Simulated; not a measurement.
**Debugging a calculation of Al₃Ru₂**

Intended: Al₃Ru₂, r2SCAN, plane waves and PAW. The input:

```yaml
crystal:
  lattice:
    - [-2.9081023457, 2.9081023457, 13.4985118968]
    - [2.9081023457, -2.9081023457, 13.4985118968]
    - [2.9081023457, 2.9081023457, -13.4985118968]
  atoms:
    - { symbol: Al, position: [0.0, 0.0, 0.0] }
    - { symbol: Al, position: [0.80618462, 0.80618462, 0.0] }
    - { symbol: Al, position: [0.19381538, 0.19381538, 0.0] }
    - { symbol: Ru, position: [0.60586857, 0.60586857, 0.0] }
    - { symbol: Ru, position: [0.39413143, 0.39413143, 0.0] }
basis:
  ecutwfc: 500
kpoints:
  mp_grid: { grid: [6, 6, 6] }
hamiltonian:
  xc: r2scan
scf:
  occupations: { method: gaussian, width: 0.1 }
  max_iter: 78
output:
  forces: true
  stress: true
  eigenvalues: true
```

Command:

```bash
dft run input.yaml --threads 1 --pin off --max-ram 2560MiB --backend cpu --events-out ev --progress --plain --runs-dir out
```

From the log (HF is the Harris–Foulkes energy, dr2 the density residual in eV):

```text
Pseudopotential: Ru, paw, valence charge 16, recommended cutoff 500 eV (meta_gga)
Crystal: 5 atoms, lattice volume = 456.631 Å³
Basis set: ecut = 500 eV, 11609 PW (Γ), FFT grids on a1+a3, a2+a3, a3, exchange–correlation on 180×180×432 points (64 copies of the dense FFT grid, shifted against one another)
Bands: 26, of which v1, the nominal top of the filled ones, is band 21 counted from 1 (20 counted from 0)
Symmetry: 16 space group operations
Space group: I4/mmm (ITA 139), of the structure as read, at distance tolerance 7.7e-5 Å
k-points: 30 of 216
PAW frozen core: Al, regenerated for the run's functional (the file was generated under x = pbe(κ = 0.804, μ = 0.2195), c = pbe(β = 0.0667))
PAW frozen core: Ru, regenerated for the run's functional (the file was generated under x = pbe(κ = 0.804, μ = 0.2195), c = pbe(β = 0.0667))
Initial density: superposition of atomic densities, corrected by the library's trained network
SCF iter   1: HF=-13378.334826 eV  Δρ=4.19e-2  dr2=2.46e1  dr2_τ=7.60e-1
SCF iter   2: HF=-13378.749379 eV  Δρ=6.85e-2  dr2=6.99e1  dr2_τ=4.64e0  recentre
automatic band count: the SCF goes on with 31 bands, as 26 were too few: the levels above may hold too much charge
SCF iter   3: HF=-13377.410672 eV  Δρ=1.81e-2  dr2=4.29e0  dr2_τ=3.14e-2
SCF iter   4: HF=-13377.267320 eV  Δρ=1.49e-2  dr2=2.99e-1  dr2_τ=1.39e-2
   ...
SCF iter  15: HF=-13377.441689 eV  Δρ=3.62e-5  dr2=7.03e-6  dr2_τ=2.76e-7
SCF iter  16: HF=-13377.441545 eV  Δρ=1.58e-5  dr2=1.44e-6  dr2_τ=5.24e-8
SCF iter  17: F=-13377.441546 eV  HF=-13377.441546 eV  Δρ=5.87e-6  dr2=9.58e-8  dr2_τ=3.65e-9
SCF 1 converged in 17 iterations: F = -13377.441546 eV  dr2 = 9.58e-8
SCF converged after 17 iterations
Free energy (F): -13377.441546 eV
E sigma→0 (E₀):  -13377.349748 eV
Entropy (-TS):   -0.183595 eV (-36.719 meV/atom)
Fermi energy:    -0.657524 eV
--- Forces (eV/Å), atoms counted from 1 ---
  atom   1  Al     0.00000000     0.00000000     0.00000000
  atom   2  Al     0.00000000     0.00000000     0.30971323
  atom   3  Al    -0.00000000     0.00000000    -0.30971323
  atom   4  Ru     0.00000000    -0.00000000     0.17378990
  atom   5  Ru    -0.00000000    -0.00000000    -0.17378990
--- Stress (GPa, compression-positive) ---
       -2.549751      -0.000000       0.000000
       -0.000000      -2.549751       0.000000
       -0.000000       0.000000      -2.433067
  P = ⅓ Tr σ = -2.5109 GPa (-25.109 kbar)
```

**Question.** What is the cause?
A. One k-point for a metal
B. A charge on a gapped cell under fixed occupations
C. Too few SCF iterations allowed
D. An unconverged density accepted at the iteration limit
E. Lattice vectors in bohr read as angstrom

**Answer.** E. Every length is 1.89 times too long, so the atoms are nearly free. The cure is the vectors in angstrom.

The change to the input (which also takes the mesh and iteration limit of the reference run):

```diff
 crystal:
   lattice:
-    - [-2.9081023457, 2.9081023457, 13.4985118968]
-    - [2.9081023457, -2.9081023457, 13.4985118968]
-    - [2.9081023457, 2.9081023457, -13.4985118968]
+    - [-1.538900875, 1.538900875, 7.14310203]
+    - [1.538900875, -1.538900875, 7.14310203]
+    - [1.538900875, 1.538900875, -7.14310203]
 kpoints:
-  mp_grid: { grid: [6, 6, 6] }
+  mp_grid: { grid: [16, 16, 16] }
 scf:
-  max_iter: 78
```

With the mended input the run converges and gives a largest force of 0.009 eV/Å, no gap. The faulty run's energy lay 5.83 eV per atom higher.

The mended run took 76 s on 1 thread of Intel(R) Xeon(R) Platinum 8259CL CPU @ 2.50GHz (Skylake/Cascade Lake), on a shared host, peak memory 0.96 GiB.